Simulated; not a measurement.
# K2ZnH4 — ⁶⁷Zn NMR of the central transition

Cell: a Materials Project structure (computed, not necessarily an observed phase), atoms as given.

Space group Pnma (No. 62); a = 7.7273, b = 5.7802, c = 10.1879 Å.

```
site  Wyckoff  site symmetry       x       y       z
  K1       4c            .m.  0.6593  0.2500  0.0916
  K5       4c            .m.  0.9864  0.2500  0.8127
  Zn       4c            .m.  0.7356  0.2500  0.4182
 H13       8d              1  0.8125  0.4820  0.3457
 H21       4c            .m.  0.5242  0.2500  0.4123
 H25       4c            .m.  0.3077  0.2500  0.9291
```

One atom of each set is listed.

The numbers come from a DFT calculation (r2SCAN, plane waves and PAW, scalar-relativistic, 500 eV cutoff, Γ-centred 4×5×3 k-points, Fermi–Dirac smearing 0.02 eV).

⁶⁷Zn has I = 5/2 and Q = 122.0 mb (Pyykkö 2018); at 9.4 T its Larmor frequency is ν₀ = 25.1 MHz. Only the quadrupole interaction is simulated: positions count from each site's isotropic chemical shift, and shift anisotropy, dipolar and J coupling are left out.

Question: Give C_Q, η, the quadrupolar product P_Q = |C_Q|(1 + η²/3)^½, the second-order isotropic shift and the breadth of the pattern (static powder) for each Zn site.

Answer: 

```json
{"site": "Zn", "first shell": "4 H at 1.64–1.65 Å", "C_Q (MHz)": "2.95", "η": "0.58", "P_Q (MHz)": "3.11", "δ_QIS (ppm)": "-92.3", "breadth (kHz)": "16.5"}
```

δ_QIS = −(ν_Q²/30ν₀²)[I(I+1) − 3/4](1 + η²/3) × 10⁶ ppm with ν_Q = 3|C_Q|/[2I(2I−1)]; it falls as 1/B₀² in ppm, and the breadth as 1/B₀ in kHz.

With these PAW files V_zz is typically within 2 to 3 % of all-electron values, but misses above 10 % occur on Zn.

Timing: the run behind this (28 atoms in its input) took 46 s (wall time) on one thread of AMD EPYC 9R45 (Zen 5). The command was `dft run input.yaml --threads 1 --pin off --max-ram 2560MiB --backend cpu --events-out ev --progress --plain --runs-dir out`. The host was shared, and the program was a development build.
